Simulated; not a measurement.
**CoPtO2: the effect of fixed moment**

CoPtO2:

```
Pt Co O
1.0
     1.41227    0.81537    5.93939
    -1.41227    0.81537    5.93939
     0.00000   -1.63075    5.93939
Pt Co O
1 1 2
Direct
  0.00000 0.00000 0.00000
  0.50000 0.50000 0.50000
  0.11224 0.11224 0.11224
  0.88776 0.88776 0.88776
```

The cell is a database's computed one.

Alike in all runs:

- Program: an electronic-structure code
- Task: single point
- Functional: PBE
- Potentials or basis: built-in PAW
- Cutoff: 420 eV (not typed: the program's choice for these potentials)
- k mesh: 9 × 9 × 9
- Occupations: fermi-dirac, width 0.05 eV

| fixed moment | spin | starting moments | energy over the lowest run (meV/atom) | pressure (GPa) | largest force (eV/Å) |
| --- | --- | --- | --- | --- | --- |
| 0 | collinear spin, program default start | - | 0.0 | 6.6 | 0.06 |
| 0.5 | collinear spin, ferromagnetic start | [0.0, 0.5, 0.0, 0.0] μB | 40.5 | 8.3 | 0.07 |
| 1 | collinear spin, ferromagnetic start | [0.0, 1.0, 0.0, 0.0] μB | 100.6 | 11.2 | 0.32 |
| 1.5 | collinear spin, ferromagnetic start | [0.0, 1.5, 0.0, 0.0] μB | 161.3 | 14.3 | 0.70 |
| 2 | collinear spin, ferromagnetic start | [0.0, 2.0, 0.0, 0.0] μB | ? | ? | ? |
| 2.5 | collinear spin, ferromagnetic start | [0.0, 2.5, 0.0, 0.0] μB | 273.2 | 20.7 | 1.75 |
| 3 | collinear spin, ferromagnetic start | [0.0, 3.0, 0.0, 0.0] μB | 325.5 | 23.6 | 2.28 |
| 4 | collinear spin, ferromagnetic start | [0.0, 4.0, 0.0, 0.0] μB | 451.5 | 29.3 | 2.92 |

**Question.** What does the run with fixed moment 2 give?

**Answer.** Energy over the lowest run 219.7 meV/atom; pressure 17.6 GPa; largest force 1.21 eV/Å.

Worked out: A parabola through the other rows of the energy over the lowest run, of slope 114 meV/atom per unit of fixed moment there, gives 212.9 meV/atom, against the run's 219.7. A parabola through the other rows of the pressure, of slope 5.88 GPa per unit of fixed moment there, gives 17.3 GPa, against the run's 17.6. A parabola through the other rows of the largest force, of slope 0.795 eV/Å per unit of fixed moment there, gives 1.21 eV/Å, against the run's 1.21.

Caveats: the total moment is fixed, so each spin has its own Fermi level; the thresholds are loose for stress; a cell with one magnetic atom can't hold antiferromagnetic order, which such compounds often take (some runs); forces of over 1 eV/Å show positions far from the minimum, so gaps and moduli don't describe the material at rest (some runs); the pressure on the cell as given is tens of GPa (some runs).

Run times: 8 timed runs behind this (PBE single point; inputs of 4 atoms) took 4.3 to 13 s of wall time each (median 8.8 s), on 2 threads of Arm Neoverse V1. Launch command: `dft run input.yaml --threads 2 --pin off --max-ram 5632MiB --backend cpu --events-out ev --progress --plain --runs-dir out`. The hosts were shared, so the times are rough. The program was a development build.
